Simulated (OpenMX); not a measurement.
# GaSb (F-43m) in OpenMX: further runs, part 2 of 2

OpenMX 3.8.5.

### Step 3. Single point, PBE, 28.62 Å³/atom

GaSb.dat

```
System.CurrrentDirectory             ./
System.Name                          GaSb
DATA.PATH                            ./DFT_DATA13
level.of.stdout                      1
level.of.fileout                     0
Species.Number                       2
<Definition.of.Atomic.Species
  Sb  Sb7.0-s3p2d2f1         Sb_PBE13
  Ga  Ga7.0-s3p2d2f1         Ga_PBE13
Definition.of.Atomic.Species>

Atoms.Number                         2
Atoms.SpeciesAndCoordinates.Unit     FRAC
<Atoms.SpeciesAndCoordinates
    1  Sb    0.7500000000    0.7500000000    0.7500000000   7.500  7.500
    2  Ga    0.0000000000    0.0000000000    0.0000000000   6.500  6.500
Atoms.SpeciesAndCoordinates>

Atoms.UnitVectors.Unit               Ang
<Atoms.UnitVectors
     0.0000000000    3.0590000000    3.0590000000
     3.0590000000    0.0000000000    3.0590000000
     3.0590000000    3.0590000000    0.0000000000
Atoms.UnitVectors>

scf.XcType                           GGA-PBE
scf.SpinPolarization                 off
scf.ElectronicTemperature            580.226
scf.energycutoff                     500.0
scf.maxIter                          100
scf.EigenvalueSolver                 band
scf.Kgrid                            9 9 9
scf.Mixing.Type                      rmm-diisk
scf.Init.Mixing.Weight               0.05
scf.Min.Mixing.Weight                0.001
scf.Max.Mixing.Weight                0.3
scf.Mixing.History                   25
scf.Mixing.StartPulay                8
scf.criterion                        1.0e-8
MD.Type                              nomd
```

Potentials or basis: OpenMX 2013 PBE set, Sb7.0-s3p2d2f1, Ga7.0-s3p2d2f1, fixed grid of 48 × 48 × 48 points.

Started as:

```
$ openmx GaSb.dat -nt 1 > GaSb.std
```

Results (log left out):

- Free energy: -4448.8155 eV
- Band gap on the k mesh: none (metal or under the smearing width)
- Mulliken charges: Sb +0.59; Ga -0.59 e

Caveat: Mulliken charges move with the basis; the basis of atomic orbitals isn't converged, which shifts pressures, moduli and gaps.

### Step 4. Single point, PBE, 28.05 Å³/atom (volume scaled by 0.98)

Changes to GaSb.dat since step 3:

```diff
@@ -20,5 +20,5 @@
 <Atoms.UnitVectors
-     0.0000000000    3.0590000000    3.0590000000
-     3.0590000000    0.0000000000    3.0590000000
-     3.0590000000    3.0590000000    0.0000000000
+     0.0000000000    3.0384691801    3.0384691801
+     3.0384691801    0.0000000000    3.0384691801
+     3.0384691801    3.0384691801    0.0000000000
 Atoms.UnitVectors>
@@ -28,3 +28,2 @@
 scf.ElectronicTemperature            580.226
-scf.energycutoff                     500.0
 scf.maxIter                          100
@@ -40 +39,3 @@
 MD.Type                              nomd
+scf.Ngrid                            48 48 48
+scf.energycutoff                     500.0
```

Started as:

```
$ openmx GaSb.dat -nt 1 > GaSb.std
```

It converged, with:

- Free energy: -4448.7822 eV
- Band gap on the k mesh: 0.15 eV, direct
- Mulliken charges: Sb +0.56; Ga -0.56 e

Caveat: Mulliken charges move with the basis; spin-orbit coupling is left out, which moves the levels of the heavy elements; an odd mesh through Γ misses points on the zone boundary, where band edges often lie; the basis of atomic orbitals isn't converged, which shifts pressures, moduli and gaps.

### Step 5. Single point, PBE, 29.20 Å³/atom (volume scaled by 1.02)

Changes to GaSb.dat since step 4:

```diff
@@ -20,5 +20,5 @@
 <Atoms.UnitVectors
-     0.0000000000    3.0384691801    3.0384691801
-     3.0384691801    0.0000000000    3.0384691801
-     3.0384691801    3.0384691801    0.0000000000
+     0.0000000000    3.0792588685    3.0792588685
+     3.0792588685    0.0000000000    3.0792588685
+     3.0792588685    3.0792588685    0.0000000000
 Atoms.UnitVectors>
```

Started as:

```
$ openmx GaSb.dat -nt 1 > GaSb.std
```

Results (log left out):

| Property | Result |
| --- | --- |
| Free energy | -4448.8393 eV |
| Band gap on the k mesh | none (metal or under the smearing width) |
| Mulliken charges | Sb +0.61; Ga -0.61 e |

Caveat: Mulliken charges move with the basis; the basis of atomic orbitals isn't converged, which shifts pressures, moduli and gaps.

### Step 6. Single point, PBE, 27.48 Å³/atom (volume scaled by 0.96)

Changes to GaSb.dat since step 5:

```diff
@@ -20,5 +20,5 @@
 <Atoms.UnitVectors
-     0.0000000000    3.0792588685    3.0792588685
-     3.0792588685    0.0000000000    3.0792588685
-     3.0792588685    3.0792588685    0.0000000000
+     0.0000000000    3.0176570942    3.0176570942
+     3.0176570942    0.0000000000    3.0176570942
+     3.0176570942    3.0176570942    0.0000000000
 Atoms.UnitVectors>
```

Potentials or basis: OpenMX 2013 PBE set, Sb7.0-s3p2d2f1, Ga7.0-s3p2d2f1, fixed grid of 48 × 48 × 48 points.

Started as:

```
$ openmx GaSb.dat -nt 1 > GaSb.std
```

The run converged. Its results:

```yaml
Free_energy: -4448.7402 eV
Band_gap_on_the_k_mesh: 0.30 eV, direct
Mulliken_charges: Sb +0.54; Ga -0.54 e
```

Caveat: Mulliken charges move with the basis; spin-orbit coupling is left out, which moves the levels of the heavy elements; an odd mesh through Γ misses points on the zone boundary, where band edges often lie; the basis of atomic orbitals isn't converged, which shifts pressures, moduli and gaps.

### Step 7. Single point, PBE, 29.77 Å³/atom (volume scaled by 1.04)

Changes to GaSb.dat since step 6:

```diff
@@ -20,5 +20,5 @@
 <Atoms.UnitVectors
-     0.0000000000    3.0176570942    3.0176570942
-     3.0176570942    0.0000000000    3.0176570942
-     3.0176570942    3.0176570942    0.0000000000
+     0.0000000000    3.0992546163    3.0992546163
+     3.0992546163    0.0000000000    3.0992546163
+     3.0992546163    3.0992546163    0.0000000000
 Atoms.UnitVectors>
```

Started as:

```
$ openmx GaSb.dat -nt 1 > GaSb.std
```

The run converged. Its results:

| Property | Result |
| --- | --- |
| Free energy | -4448.8556 eV |
| Band gap on the k mesh | none (metal or under the smearing width) |
| Mulliken charges | Sb +0.62; Ga -0.62 e |

Caveat: Mulliken charges move with the basis; the basis of atomic orbitals isn't converged, which shifts pressures, moduli and gaps.

### Step 8. Single point, PBE, 26.91 Å³/atom (volume scaled by 0.94)

Changes to GaSb.dat since step 7:

```diff
@@ -20,5 +20,5 @@
 <Atoms.UnitVectors
-     0.0000000000    3.0992546163    3.0992546163
-     3.0992546163    0.0000000000    3.0992546163
-     3.0992546163    3.0992546163    0.0000000000
+     0.0000000000    2.9965539066    2.9965539066
+     2.9965539066    0.0000000000    2.9965539066
+     2.9965539066    2.9965539066    0.0000000000
 Atoms.UnitVectors>
```

Started as:

```
$ openmx GaSb.dat -nt 1 > GaSb.std
```

The run converged. Its results:

* Free energy: -4448.6877 eV
* Band gap on the k mesh: 0.45 eV, direct
* Mulliken charges: Sb +0.51; Ga -0.51 e

Caveat: Mulliken charges move with the basis; spin-orbit coupling is left out, which moves the levels of the heavy elements; an odd mesh through Γ misses points on the zone boundary, where band edges often lie; the basis of atomic orbitals isn't converged, which shifts pressures, moduli and gaps.

### Step 9. Single point, PBE, 30.34 Å³/atom (volume scaled by 1.06)

Changes to GaSb.dat since step 8:

```diff
@@ -20,5 +20,5 @@
 <Atoms.UnitVectors
-     0.0000000000    2.9965539066    2.9965539066
-     2.9965539066    0.0000000000    2.9965539066
-     2.9965539066    2.9965539066    0.0000000000
+     0.0000000000    3.1189956238    3.1189956238
+     3.1189956238    0.0000000000    3.1189956238
+     3.1189956238    3.1189956238    0.0000000000
 Atoms.UnitVectors>
```

Potentials or basis: OpenMX 2013 PBE set, Sb7.0-s3p2d2f1, Ga7.0-s3p2d2f1, fixed grid of 48 × 48 × 48 points.

Started as:

```
$ openmx GaSb.dat -nt 1 > GaSb.std
```

The run converged. Its results:

| Quantity | Value |
| --- | --- |
| Free energy | -4448.8660 eV |
| Band gap on the k mesh | none (metal or under the smearing width) |
| Mulliken charges | Sb +0.64; Ga -0.64 e |

Caveat: Mulliken charges move with the basis; the basis of atomic orbitals isn't converged, which shifts pressures, moduli and gaps.

### Step 10. Equation of state, PBE

Potentials or basis: OpenMX 2013 PBE set, Sb7.0-s3p2d2f1, Ga7.0-s3p2d2f1, fixed grid of 48 × 48 × 48 points.

No new run: the results of the series are fitted here.

What came out:

| Property | Result |
| --- | --- |
| Equilibrium volume | 31.02 Å³/atom (rough: see the caveat) |
| Bulk modulus | 40 GPa (rough) |

Energy against volume, from the lowest point:
| volume (Å³/atom) | energy (meV/atom) |
| --- | --- |
| 26.907 | 89.14 |
| 27.480 | 62.89 |
| 28.052 | 41.90 |
| 28.625 | 25.23 |
| 29.197 | 13.33 |
| 29.770 | 5.20 |
| 30.342 | 0.00 |

Caveat: the minimum lies near or beyond the end of the volumes run; volumes in these bases differ from converged ones by about 1 %, for some elements by several; the basis of atomic orbitals isn't converged, which shifts pressures, moduli and gaps.
